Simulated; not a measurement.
# CrCuO2 (P6_3/mmc): seeking the equilibrium cell

Where does the pressure of CrCuO2 (P6_3/mmc) vanish?

Method: DFT PBE, scalar-relativistic, plane waves, PAW.

## 1. The structure to begin with

It takes space group P6_3/mmc (No. 194, hexagonal). Conventional cell: a = 2.974 Å, b = 2.974 Å, c = 11.400 Å, α = 90.00°, β = 90.00°, γ = 120.00°. Cr (site symmetry -3m) is surrounded by 6 O at 1.99 Å. Cu (site symmetry -6m2) has 2 O at 1.85 Å as nearest neighbours. Around O (site symmetry 3m) lie 1 Cu at 1.85 Å and 3 Cr at 1.99 Å.

Coordinates:

```
CELL_PARAMETERS angstrom
2.97400 0.00000 0.00000
-1.48700 2.57556 0.00000
0.00000 0.00000 11.40000
ATOMIC_POSITIONS crystal
Cr 0.00000 0.00000 0.00000
Cr 0.00000 0.00000 0.50000
Cu 0.33333 0.66667 0.25000
Cu 0.66667 0.33333 0.75000
O 0.33333 0.66667 0.08810
O 0.66667 0.33333 0.58810
O 0.33333 0.66667 0.41190
O 0.66667 0.33333 0.91190
```

Starting moments: Cr 4.00; Cu 1.00 μB.

## 2. First run, at the start cell

Input file input.yaml:

```yaml
crystal:
  lattice:
    - [2.974, 0.0, 0.0]
    - [-1.487, 2.5755595509, 0.0]
    - [0.0, 0.0, 11.4]
  atoms:
    - { symbol: Cr, position: [0.0, 0.0, 0.0], spin: 4.0 }
    - { symbol: Cr, position: [0.0, 0.0, 0.5], spin: 4.0 }
    - { symbol: Cu, position: [0.3333333333, 0.6666666667, 0.25], spin: 1.0 }
    - { symbol: Cu, position: [0.6666666667, 0.3333333333, 0.75], spin: 1.0 }
    - { symbol: O, position: [0.3333333333, 0.6666666667, 0.0881] }
    - { symbol: O, position: [0.6666666667, 0.3333333333, 0.5881] }
    - { symbol: O, position: [0.3333333333, 0.6666666667, 0.4119] }
    - { symbol: O, position: [0.6666666667, 0.3333333333, 0.9119] }
basis:
  ecutwfc: 420
  ecutrho_ratio: 4
kpoints:
  mp_grid: { grid: [12, 12, 4] }
hamiltonian:
  xc: pbe
scf:
  occupations: { method: gaussian, width: 0.05 }
output:
  forces: true
  stress: true
  eigenvalues: true
  populations: true
magnetization:
  spin_polarized: true
relax:
  f_tol: 0.01
  max_steps: 60
  cell: { stress_tol: 0.04 }
```

Launch:

```console
$ dft run input.yaml --threads 2 --pin off --max-ram 5120MiB --backend cpu --events-out ev --progress --plain --runs-dir out
```

The program printed:

```text
Warning: RAYON_NUM_THREADS=2 ignored (pool sized by the plan → 2); use --threads N
Engine: dft, x86_64-unknown-linux-gnu
Pseudopotentials: kind: paw
Pseudopotential: Cr, paw, valence charge 14, recommended cutoff 420 eV (normal), Cr.paw
Pseudopotential: Cu, paw, valence charge 19, recommended cutoff 420 eV (normal), Cu.paw
Pseudopotential: O, paw, valence charge 6, recommended cutoff 420 eV (normal), O.paw
Functional definition: PBE
  parameter kappa = 0.804
  parameter beta = 0.06672455060314922
  exchange = pbe_x(kappa = kappa, mu = beta*pi^2/3)
  correlation = pbe_c(beta = beta)
Crystal: 8 atoms, lattice volume = 87.321 Å³
Basis set: ecut = 420 eV, 1683 PW (Γ), exchange–correlation on 40×40×160 points (8 copies of the dense FFT grid, shifted against one another)
Bands: 60, of which v1, the nominal top of the filled ones, is band 45 counted from 1 (44 counted from 0)
Symmetry: 24 space group operations
Space group: P63/mmc (ITA 194), of the structure as read, at distance tolerance 4.4e-5 Å
Magnetic group: BNS 194.263 (UNI 1493), of the structure as read, at distance tolerance 4.4e-5 Å
k-points: 57 of 576
Non-local potential: Cr, projectors of the file, l = 0: 3, l = 1: 2, l = 2: 3, l = 3: 1
Non-local potential: Cu, projectors of the file, l = 0: 3, l = 1: 2, l = 2: 3, l = 3: 1
Non-local potential: O, projectors of the file, l = 0: 2, l = 1: 2, l = 2: 1
PAW form: soft (Blöchl's): semilocal exchange-correlation on the pseudo side does not see the compensation charge
PAW one-centre angular grid: Cr, 590 points (default); XC on 64 Gauss nodes
PAW one-centre angular grid: Cu, 590 points (default); XC on 64 Gauss nodes
PAW one-centre angular grid: O, 110 points (default); XC on 64 Gauss nodes
Initial density: superposition of atomic densities (chi_scale 0.1, normalization cell, long waves kept (reshape's long-wave potential 0.32 eV rms))
Starting moments: Σ|m| = 10 μB on 4 of 8 sites
Initial wavefunctions: pseudopotential atomic-orbital guess
Functional: x = pbe(κ = 0.804, μ = 0.2195149727645171), c = pbe(β = 0.06672455060314922)
iter 1 solved again at ethr=2.12e-3 eV; its pass at ethr=3.10e-3 eV (dr2=1.91e0 eV) is discarded
SCF iter   1: F=—  HF=-22276.068370 eV  |F-HF|=—  |Δ(HF+E_count)|=         —  Δρ=5.10e-2 (↑5.10e-2 ↓3.70e-2)  dr2=1.92e0  dr2_m=9.65e-1  M=6.000 μB ∫|m|=7.006 μB  β_m=0.30  ethr=2.12e-3  ⟨swp⟩=1.1  Hψ=29538  notcnv=0
Mixer restart at iter 1: flushing history
preconditioner: auto → Resta (q_TF=auto, 2.742 Å⁻¹)  ε∞=7.8  [insulator: Δε(μ)=0.677 eV  Ē_g=11.598 eV  σ=0.050 eV  W_gap=1.00  n_scr=38 (ndim 8)  ℏωp=30.3 eV  f_vac=0.000  D(μ)=0.00/eV (n_scr^D=0)  ε∞_Penn≈7.8]
spin=Collinear: Resta preconditioning applied to the charge; magnetization (m = ρ↑ − ρ↓) channel mixes plain (no charge-response kernel on spin).
SCF iter   2: F=—  HF=-22276.367656 eV  |F-HF|=—  |Δ(HF+E_count)|=   2.99e-1  Δρ=3.76e-2 (↑3.76e-2 ↓2.47e-2)  dr2=7.50e-1  dr2_m=4.64e-1  M=6.000 μB ∫|m|=6.869 μB  β_m=0.53  ethr=2.12e-3  ⟨swp⟩=2.2  Hψ=9650  notcnv=0
SCF iter   3: F=—  HF=-22277.051085 eV  |F-HF|=—  |Δ(HF+E_count)|=   6.83e-1  Δρ=2.11e-2 (↑2.11e-2 ↓1.44e-2)  dr2=6.90e-1  dr2_m=6.50e-2  M=6.000 μB ∫|m|=6.484 μB  β_m=0.49  ethr=8.34e-4  ⟨swp⟩=2.2  Hψ=13858  notcnv=0  defer=659
SCF iter   4: F=—  HF=-22276.991623 eV  |F-HF|=—  |Δ(HF+E_count)|=   5.95e-2  Δρ=1.02e-2 (↑4.69e-3 ↓1.02e-2)  dr2=6.97e-2  dr2_m=2.51e-2  M=6.000 μB ∫|m|=6.263 μB  β_m=0.74  ethr=7.66e-4  ⟨swp⟩=2.2  Hψ=9931  notcnv=0  defer=659
SCF iter   5: F=—  HF=-22277.006853 eV  |F-HF|=—  |Δ(HF+E_count)|=         —  Δρ=2.99e-3 (↑2.99e-3 ↓2.35e-3)  dr2=1.45e-2  dr2_m=1.11e-3  M=6.000 μB ∫|m|=6.127 μB  β_m=0.74  ethr=7.75e-5  ⟨swp⟩=2.1  Hψ=10552  notcnv=0  defer=666
SCF iter   6: F=—  HF=-22277.006468 eV  |F-HF|=—  |Δ(HF+E_count)|=   3.86e-4  Δρ=1.85e-3 (↑1.85e-3 ↓1.24e-3)  dr2=5.61e-3  dr2_m=2.35e-4  M=6.000 μB ∫|m|=6.102 μB  β_m=0.73  ethr=1.62e-5  ⟨swp⟩=2.0  Hψ=11961  notcnv=0  defer=666
SCF iter   7: F=—  HF=-22277.005808 eV  |F-HF|=—  |Δ(HF+E_count)|=   6.60e-4  Δρ=5.64e-4 (↑5.64e-4 ↓5.30e-4)  dr2=7.19e-4  dr2_m=7.41e-5  M=6.000 μB ∫|m|=6.101 μB  β_m=0.80  ethr=6.23e-6  ⟨swp⟩=2.5  Hψ=11045  notcnv=0  defer=666
SCF iter   8: F=—  HF=-22277.005823 eV  |F-HF|=—  |Δ(HF+E_count)|=   1.55e-5  Δρ=1.58e-4 (↑1.58e-4 ↓1.12e-4)  dr2=4.52e-5  dr2_m=2.83e-6  M=6.000 μB ∫|m|=6.097 μB  β_m=0.76  ethr=7.99e-7  ⟨swp⟩=2.1  Hψ=8690  notcnv=0  defer=666
SCF iter   9: F=—  HF=-22277.005115 eV  |F-HF|=—  |Δ(HF+E_count)|=   7.08e-4  Δρ=6.42e-5 (↑6.42e-5 ↓4.64e-5)  dr2=4.45e-6  dr2_m=1.18e-6  M=6.000 μB ∫|m|=6.096 μB  β_m=0.88  ethr=5.02e-8  ⟨swp⟩=2.0  Hψ=10848  notcnv=0  defer=666
SCF iter  10: F=—  HF=-22277.005117 eV  |F-HF|=—  |Δ(HF+E_count)|=   2.49e-6  Δρ=2.11e-5 (↑1.96e-5 ↓2.11e-5)  dr2=1.18e-6  dr2_m=3.53e-8  M=6.000 μB ∫|m|=6.096 μB  β_m=0.94  ethr=4.94e-9  ⟨swp⟩=2.3  Hψ=9878  notcnv=0  defer=666
SCF iter  11: F=—  HF=-22277.005118 eV  |F-HF|=—  |Δ(HF+E_count)|=   3.90e-7  Δρ=1.05e-5 (↑7.12e-6 ↓1.05e-5)  dr2=1.71e-7  dr2_m=6.23e-9  M=6.000 μB ∫|m|=6.096 μB  β_m=0.97  ethr=1.32e-9  ⟨swp⟩=2.0  Hψ=9651  notcnv=0  defer=666
SCF iter  12: F=-22277.005118 eV  HF=-22277.005118 eV  |F-HF|=3.65e-8  |Δ(HF+E_count)|=   8.79e-9  Δρ=5.25e-6 (↑5.25e-6 ↓2.26e-6)  dr2=4.11e-8  dr2_m=2.21e-9  M=6.000 μB ∫|m|=6.096 μB  ethr=1.11e-10  ⟨swp⟩=7.6  Hψ=26237  notcnv=0
SCF 1 converged in 12 iterations: F = -22277.005118 eV  dr2 = 4.11e-8
relax step   1: F+E_penalty+E_count = -22277.00511751 eV  Δ(F+E_penalty+E_count) = +0.000e0 eV  max|allowed force component| = 2.545e-2 eV/Å  Δτ_max = 0.0000 Å  P = +4.027 GPa  Ω = 87.321 Å³  (12 SCF iters, dr2 threshold 1.00e-7 eV, accepted)
[... from here on, the SCF cycles and remarks between the steps are left out ...]
relax step   2: F+E_penalty+E_count = -22277.02464795 eV  Δ(F+E_penalty+E_count) = -1.953e-2 eV  max|allowed force component| = 1.682e-2 eV/Å  Δτ_max = 0.0074 Å  P = +1.544 GPa  Ω = 88.757 Å³  energy of the carried Pulay correction = -5.614e-3 eV  (9 SCF iters, dr2 threshold 8.00e-7 eV, accepted)
relax step   3: F+E_penalty+E_count = -22277.02537767 eV  Δ(F+E_penalty+E_count) = -7.297e-4 eV  max|allowed force component| = 1.005e-2 eV/Å  Δτ_max = 0.0005 Å  P = +0.101 GPa  Ω = 89.498 Å³  energy of the carried Pulay correction = -8.477e-3 eV  (7 SCF iters, dr2 threshold 8.00e-7 eV, accepted)
relax step   4: F+E_penalty+E_count = -22277.02527202 eV  Δ(F+E_penalty+E_count) = +1.056e-4 eV  max|allowed force component| = 6.037e-3 eV/Å  Δτ_max = 0.0000 Å  P = +0.010 GPa  Ω = 89.536 Å³  energy of the carried Pulay correction = -8.619e-3 eV  (6 SCF iters, dr2 threshold 1.59e-7 eV, accepted)
relax step   5: F+E_penalty+E_count = -22277.02526276 eV  Δ(F+E_penalty+E_count) = +9.256e-6 eV  max|allowed force component| = 1.016e-2 eV/Å  Δτ_max = 0.0006 Å  P = +0.007 GPa  Ω = 89.537 Å³  energy of the carried Pulay correction = -8.626e-3 eV  (7 SCF iters, dr2 threshold 1.11e-8 eV, rejected (line search))
relax step   6: F+E_penalty+E_count = -22277.02526740 eV  Δ(F+E_penalty+E_count) = +4.620e-6 eV  max|allowed force component| = 1.600e-3 eV/Å  Δτ_max = 0.0001 Å  P = +0.003 GPa  Ω = 89.538 Å³  energy of the carried Pulay correction = -8.628e-3 eV  (9 SCF iters, accepted)
relax step   7: F+E_penalty+E_count = -22277.03544155 eV  Δ(F+E_penalty+E_count) = -1.017e-2 eV  max|allowed force component| = 2.142e-3 eV/Å  Δτ_max = 0.0000 Å  P = +0.193 GPa  Ω = 89.538 Å³  stress off target by 2.27e-1 GPa  SCF on the basis re-selected at this cell (its energy is not comparable with the rows above)  (10 SCF iters)
relax step   8: F+E_penalty+E_count = -22277.03506405 eV  Δ(F+E_penalty+E_count) = +3.775e-4 eV  max|allowed force component| = 2.499e-4 eV/Å  Δτ_max = 0.0006 Å  P = +0.012 GPa  Ω = 89.658 Å³  energy of the carried Pulay correction = -4.747e-4 eV  (8 SCF iters, dr2 threshold 1.29e-7 eV, accepted)
relax step   9: F+E_penalty+E_count = -22277.03549677 eV  Δ(F+E_penalty+E_count) = -4.327e-4 eV  max|allowed force component| = 2.799e-4 eV/Å  Δτ_max = 0.0000 Å  P = +0.016 GPa  Ω = 89.658 Å³  stress off target by 1.99e-2 GPa  SCF on the basis re-selected at this cell (its energy is not comparable with the rows above)  (8 SCF iters)
basis re-selected at this cell: Δ(F+E_penalty+E_count) = -4.327e-4 eV, ΔP = +0.004 GPa vs the last step (what re-selecting the basis moved, of the pressure what is left beyond the Pulay correction that the steps carried, after the strain that the cell walked since its last selection, with what the two solves' SCF thresholds leave and, on support functions, any second-order correction that the steps lacked; it is no measure of the basis error at this ecutwfc). This SCF's stress stands 1.99e-2 GPa from its target on what of the cell is left free (relax.cell.stress_tol is 4.00e-2 GPa) and its largest allowed force component is 2.80e-4 eV/Å (relax.f_tol is 1.00e-2 eV/Å): within both
an SCF from ferrimagnetic starting moments (-4.00, 4.00, 1.00, 1.00, 0.00, 0.00, 0.00, 0.00 Bohr magnetons, atom by atom) was not made, so that it is not known whether that order lies lower: the deck asks for what bars it, or types moments that do (magnetization.spin_polarized, in the input reference, names some of the keys), or the run goes by scf.lower_state_search: light, the default, which as a rule tries one only behind a close that has lost an order of both signs, or on which an open d or half-filled 4f shell of a PAW file has lost a moment that was set nearer to Hund's than to what is left; or, under a Hubbard U, one that names an f shell that the input leaves bare beside given moments, or a larger moment for a shell of low spin that is given one. standard, with a start from the atoms, tries one behind each close (in a relaxation, ahead of its steps or at their end). To set out from that order, type those moments (crystal.atoms[].spin; where shells were raised to Hund's moment, beside crystal.symmetry.detect: false) under scf.lower_state_search: light. The bands of the close that named these starting moments, or of the one ahead of a search that led to it (under cold or Methfessel-Paxton smearing those of the Gaussian ahead of it) read a cost of -4.03 meV for the turn to them, carried on from a small turn (-4.03 by the pairs of d shells alone)
SCF converged after 8 iterations
Magnetization: 6.0000 μB (48.0000 up, 42.0000 down)
Absolute magnetization: 6.1418 μB (∫|ρ↑−ρ↓|, with the PAW one-centre terms)
Spin contamination: 0.0443 ħ² per cell (⟨S²⟩ above its minimum at these occupations)
Per-site moments (μB) at R_I (Å): [(2.4239930709300532, 0.8268332415887173), (2.423993070930055, 0.8268332415887174), (0.007326488681774039, 0.765467567880961), (0.007326488681774268, 0.7654675678809614), (0.00110616199660875, 0.765467567880961), (0.0011061619966087754, 0.7654675678809614), (0.0011061619966087131, 0.7654675678809613), (0.0011061619966090332, 0.7654675678809614)]
Free energy (F): -22277.035497 eV
Harris-Foulkes:  -22277.035497 eV  (|F-HF|=1.46e-11)
Internal energy: -22277.035497 eV  (E = F + TS)
E sigma→0 (E₀):  -22277.035497 eV
Fermi energy:    11.932912 eV
--- Per-component energies (eV) ---
  E_band       = -1373.619193
  E_kinetic    = 1977.883873
  E_local      = -13963.859854  (includes V_loc(G=0)·N_el)
  E_nonlocal   = 1143.748926
  E_hartree    = 5980.673659
  E_xc         = -747.059941
  E_vxc        = -955.259639  (∫ρ·V_xc dr)
  E_paw        = -6356.958630  (= ΣΔE_a)
  E_vpaw       = -1537.490628  (= ΣTr[D̂ρ^β])
  E_aug_tail   = 0.010915  (compensation charges beyond the density's cutoff)
  E_ewald      = -10311.474446
  E_smearing   = -0.000000  (= −TS)
  E_closure    = -0.000000  (closes the sum)
  Σ components = -22277.035497   (vs F -22277.035497, Δ=0.00e0)
--- Forces (eV/Å), atoms counted from 1 ---
  atom   1  Cr     0.00000000     0.00000000    -0.00000000
  atom   2  Cr     0.00000000    -0.00000000     0.00000000
  atom   3  Cu    -0.00000000     0.00000000     0.00000000
  atom   4  Cu     0.00000000    -0.00000000    -0.00000000
  atom   5  O      0.00000000    -0.00000000    -0.00027994
  atom   6  O     -0.00000000     0.00000000    -0.00027994
  atom   7  O      0.00000000    -0.00000000     0.00027994
  atom   8  O      0.00000000     0.00000000     0.00027994
  max |Σ_I F_I| component: 1.85e-17 eV/Å
--- Stress (GPa, compression-positive) ---
        0.019902       0.000000      -0.000000
        0.000000       0.019902      -0.000000
       -0.000000      -0.000000       0.007179
  P = ⅓ Tr σ = 0.0157 GPa (0.157 kbar)
--- Band table (eV; the first three rows and the last of 114) ---
  k-point 0 ↑: bands = ["-100.5594", "-100.5593", "-61.5609", "-61.5609", "-58.1209", "-58.1209", "-57.8588", "-57.8588", "-57.8588", "-57.8588", "-32.9032", "-32.9031", "-32.8522", "-32.8522", "-32.8522", "-32.8522", "-8.7381", "-8.6046", "-7.4539", "-7.2561", "3.3202", "4.3917", "5.6545", "5.6545", "5.6704", "5.7672", "5.7672", "7.4580", "7.5659", "7.6742", "7.9713", "7.9713", "8.6004", "8.6004", "9.3271", "9.3271", "9.3406", "9.3406", "9.5543", "9.5543", "10.1968", "10.1968", "10.2489", "10.2489", "10.3157", "10.3157", "10.6669", "11.1705", "13.4582", "14.0809", "14.0809", "14.2807", "14.2807", "14.5430", "16.4373", "17.8598", "19.7772", "19.9070", "23.9426", "24.3812"]
[... 3 lines left out ...]
--- Relaxed structure (7 steps of the walk, 6 accepted, 2 SCFs on fresh bases) ---
  F+E_penalty+E_count = -22277.03549677 eV   max|allowed force component| = 2.799e-4 eV/Å   (the final SCF, on the basis selected at the relaxed cell)
  cell:  # Å, volume = 89.6577 Å³
    - [3.0124014881675696, 6.455238862075692e-34, -1.9903653158066715e-34]
    - [-1.5062007440837848, 2.608816215151163, 6.512220423556509e-19]
    - [-7.4233076355432605e-34, 2.8824537488660207e-18, 11.408575611144892]
  atoms:
    - { symbol: Cr, position: [-2.211059758290341e-34, -1.3975074662869226e-34, 1.8575283931015357e-20] }
    - { symbol: Cr, position: [-1.4444474582904269e-34, -9.62964972193618e-35, 0.5] }
    - { symbol: Cu, position: [0.3333333333333333, 0.6666666666666666, 0.25] }
    - { symbol: Cu, position: [0.6666666666666665, 0.3333333333333333, 0.75] }
    - { symbol: O, position: [0.3333333333333333, 0.6666666666666666, 0.08734350231891314] }
    - { symbol: O, position: [0.6666666666666665, 0.3333333333333333, 0.5873435023189131] }
    - { symbol: O, position: [0.3333333333333333, 0.6666666666666666, 0.4126564976810869] }
    - { symbol: O, position: [0.6666666666666665, 0.3333333333333333, 0.9126564976810869] }
--- Löwdin populations: 8 sites ---
  site symbol       q [e]    m [muB]
     0     Cr     12.8064     2.8706
     1     Cr     12.8064     2.8706
     2     Cu     18.4263     0.0501
     3     Cu     18.4263     0.0501
     4      O      6.7909     0.0164
     5      O      6.7909     0.0164
     6      O      6.7909     0.0164
     7      O      6.7909     0.0164
  spilling = 0.004124 (of n_electrons = 90.000000)
```

Wall time 6.8 min (2 threads of Intel Xeon at 2.70GHz, shared host); peak memory 0.79 GiB.

Step by step:

```
step  energy from step 1 (meV/atom)  largest force component (eV/Å)  pressure (GPa)  volume (Å³/atom)
   1                            0.0                           0.025            4.03            10.915
   2                           -2.4                           0.017            1.54            11.095
   3                           -2.5                           0.010            0.10            11.187
   4                           -2.5                           0.006            0.01            11.192
   5                           -2.5                           0.010            0.01            11.192
   6                           -2.5                           0.002            0.00            11.192
   7                           -3.8                           0.002            0.19            11.192
   8                           -3.7                           0.000            0.01            11.207
   9                           -3.8                           0.000            0.02            11.207
```

Step 1 is the start. Step 5 was tried and not accepted. Step 7 repeats a cell on a basis chosen anew, so the energy can jump there without a move. Step 9 repeats the geometry before it on a plane-wave basis chosen anew for the final cell, which shifts the energy by -0.1 meV/atom.

This gives: volume 11.207 Å³/atom, pressure 0.02 GPa, mesh gap 1.08 eV, moments in the atoms' spheres Cr 2.42 μB.

## 3. Summary of results

| quantity | value |
| --- | --- |
| volume | 11.207 Å³/atom |
| pressure | 0.02 GPa |
| conventional cell | a = 3.012 Å, b = 3.012 Å, c = 11.409 Å, α = 90.00°, β = 90.00°, γ = 120.00° |
| gap on the mesh | 1.08 eV |
| moments in the spheres | Cr 2.42 μB |

**Reading.** The volume went from 10.92 to 11.21 Å³/atom (+2.7 %), where 0.02 GPa is left. Only the order of the starting moments is followed; others weren't tried in this session.

These are semilocal Kohn-Sham gaps, which aren't the measured quantity. Such gaps usually fall short of the measured ones.
